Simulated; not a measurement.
**MnSn2: a fit and a missing row**

MnSn2, I4/mcm, a = 6.645 Å, c = 5.413 Å. The structure is a COD entry; whether it is the stable form wasn't checked. The program: PBE, PAW, 420 eV, Γ-centred 8×8×8 mesh on 6 atoms, Gaussian smearing 0.10 eV; collinear spin, largest moment 2.5 μB. Shape and atoms are relaxed at each volume; pressure is positive in compression.

| V (Å³/atom) | P (GPa) |
| --- | --- |
| 18.721 | 5.26 |
| 19.319 | 2.22 |
| 19.916 | -0.01 |
| 20.514 | -1.83 |
| 21.111 | ? |

**Question.** Take V0 = 19.916 Å³/atom, count pressures from its P0 = -0.01 GPa, fit the third-order Birch–Murnaghan form to the other rows, and predict the missing pressure.

**Answer.** With the Eulerian strain f = ½[(V0/V)^(2/3) − 1] and y = (P − P0)/[3f(1 + 2f)^(5/2)], the form is the line y = B0 + 1.5 B0 (B0′ − 4) f. Rows (f, y): 0.02106, 75.2; 0.01025, 68.9; -0.00976, 65.3. Means f = 0.007183, y = 69.800; Σ(Δf)² = 0.0004890, ΣΔfΔy = 0.1484; the slope is their ratio. y = 67.62 + 303.5 f GPa, so B0 = 67.6 GPa and B0′ = 4 + 2 × (303.5)/(3 × 67.62) = 6.99. At V = 21.111, f = -0.01905, y = 61.84 and P = -3.22 GPa. The run gave -3.29 GPa, so the fit is 0.07 GPa too high, within twice the rms miss on the fitted rows (0.06 GPa). The form still works here, 33 % of the fitted range beyond its end. Note that the largest moment runs from 2.24 to 2.74 μB along the series.

The largest moment runs from 2.24 to 2.74 μB along the series, so B0 and B0′ hold the change of the moment too.

Only parallel moments were tried here.

Cost: 5 runs of about 15 core-minutes in all, on Intel Xeon Platinum 8488C (Sapphire Rapids) (shared hosts).